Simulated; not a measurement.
# TiRh: biaxial strain in the a-b plane

The task here is to estimate one member of a computed series from the others.

Program: an electronic-structure code. Level of theory: DFT PBEsol, scalar-relativistic, plane waves, PAW. These are calculated values, not measurements.

2 further runs of the same task are left out: 2 set aside as unsound or not needed.

**The structure to begin with**

It takes space group P4/mmm (No. 123, tetragonal). The conventional cell has a = 2.926 Å, b = 2.926 Å, c = 3.370 Å, α = 90.00°, β = 90.00°, γ = 90.00°. Around Ti (site symmetry 4/mmm) lie 8 Rh at 2.67 Å and 4 Ti at 2.93 Å. Rh (site symmetry 4/mmm) is surrounded by 8 Ti at 2.67 Å and 4 Rh at 2.93 Å.

Structure file:

```cif
data_structure
_symmetry_space_group_name_H-M 'P 1'
_symmetry_Int_Tables_number 1
_cell_length_a 2.9264
_cell_length_b 2.9264
_cell_length_c 3.3702
_cell_angle_alpha 90.000
_cell_angle_beta 90.000
_cell_angle_gamma 90.000
_cell_volume 28.86
loop_
_atom_site_label
_atom_site_type_symbol
_atom_site_fract_x
_atom_site_fract_y
_atom_site_fract_z
_atom_site_occupancy
Ti1 Ti 0.50000 0.50000 0.50000 1
Rh1 Rh 0.00000 0.00000 0.00000 1
```

This cell was relaxed beforehand with the same method: volume 14.43 Å³/atom, gap on the mesh none (metal).

The first run:

input.yaml reads:

```yaml
crystal:
  lattice:
    - [2.9263504197, 0.0, 0.0]
    - [0.0, 2.9263504197, 0.0]
    - [0.0, 0.0, 3.370211243]
  atoms:
    - { symbol: Ti, position: [0.5, 0.5, 0.5] }
    - { symbol: Rh, position: [0.0, 0.0, 0.0] }
basis:
  ecutwfc: 420
kpoints:
  mp_grid: { grid: [18, 18, 16] }
hamiltonian:
  xc: pbesol
scf:
  occupations: { method: gaussian, width: 0.1 }
output:
  forces: true
  stress: true
  eigenvalues: true
```

Launch:

```console
$ dft run input.yaml --threads 1 --pin off --max-ram 2560MiB --backend cpu --events-out ev --progress --plain --runs-dir out
```

Among the steps run: Zero strain; Strain -1.0 %; The cell strained by +1.0 %; At -2.0 %; The cell strained by +2.0 %; The cell strained by -3.0 %; Strain +3.0 %.

One of the session's tables, all rows but one given; the rest of the session is left out.

It belongs to the step «Energy and stress against strain (a metal throughout)». Lengths are those of the vectors of the cell that was run; stresses in GPa:

| strain (%) | ΔE (meV/atom) | a (Å) | b (Å) | c (Å) |
| --- | --- | --- | --- | --- |
| -3.0 | 19.8 | 2.839 | 2.839 | 3.492 |
| -2.0 | 7.6 | 2.868 | 2.868 | 3.455 |
| -1.0 | ? | ? | ? | ? |
| +0.0 | 0.0 | 2.926 | 2.926 | 3.370 |
| +1.0 | 3.2 | 2.956 | 2.956 | 3.332 |
| +2.0 | 8.3 | 2.985 | 2.985 | 3.277 |
| +3.0 | 13.8 | 3.014 | 3.014 | 3.220 |

Estimate the missing values for strain (%) = -1.0.

Worked estimate for «ΔE (meV/atom)». A straight line through the neighbours (-2.0, 7.6) and (0.0, 0.0) gives 7.6 + (0.0 − 7.6) × (-1.0 + 2.0) / (0.0 + 2.0) = 3.8; a parabola fitted to 4 rows on both sides gives 1.2.

**Answer.** ΔE (meV/atom): 1.3; a (Å): 2.897; b (Å): 2.897; c (Å): 3.416. In «ΔE (meV/atom)» the line misses by +2.5 and the parabola by -0.1.

ΔE is over the unstrained cell. Stress in GPa, positive in compression, on the Cartesian axes of the input. 

Wall times with 2 atoms in the input: PBEsol single point, 8.8 s; PBEsol cell relaxation (7 runs), 34 to 58 s each. They ran on one thread of Arm Neoverse V2. The times give a sense of scale, and aren't a controlled comparison. The hosts were shared, so the times are rough. The program was a development build.
